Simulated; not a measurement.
# HfCo: frozen-core PAW against all-electron methods

```
CELL_PARAMETERS angstrom
3.22605 0.00000 0.00000
0.00000 3.22605 0.00000
0.00000 0.00000 3.22605
ATOMIC_POSITIONS crystal
Hf 0.50000 0.50000 0.50000
Co 0.00000 0.00000 0.00000
```

Atoms are numbered in the order listed.

The cell is COD entry 1525530, as deposited and not checked against the literature; nothing was relaxed. The listed cell was then made from it by scaling, straining or moving an atom.

The magnetic state is the one reached from the start moments; no search over orders was made, so it needn't be the ground state.

No spin–orbit coupling, which matters for the heavy atoms here.

Levels of theory: DFT, PBE, PAW with the program's default frozen-core files, scalar-relativistic; DFT, PBE, all-electron PAW with datasets made for the crystal, scalar-relativistic; DFT, PBE, all-electron LAPW, scalar-relativistic.

For PAW: a Γ-centred 13×13×13 k mesh, Fermi–Dirac smearing of 0.08 eV, cutoff 420 eV, spin-polarised from start moments Co2 2 μB. The crystal-made all-electron datasets (AE datasets) take a cutoff of 380 eV at this cell. LAPW targets a basis error of 0.5 meV/atom. The runs share mesh, smearing and spin set-up. Plane-wave (PAW) pressures include the program's estimate of the Pulay term.

Stress and pressure are positive in compression.

The change that made this cell: volume scaled by 1.06.

```tsv
method	moment of the cell (μB)	site moments (μB)	symmetry operations kept	pressure (GPa)
PAW	0.91	Hf1 -0.08, Co2 1.10	48	-7.52
AE datasets	0.92	Hf1 -0.08, Co2 1.12	48	-7.41
LAPW	0.92	Hf1 -0.11, Co2 1.12	48	-7.41
```

(1) Can the differences be read as the error of the PAW files?

Results:

(1) Yes, as far as these numbers show: moments and symmetry agree, so the runs reached one state, and PAW's pressure is off by -0.11 GPa.

Timing: 3 timed runs behind this (inputs of 2 atoms) took 14 to 77 s of wall time each, on one thread (processor not recorded). The program was a development build.
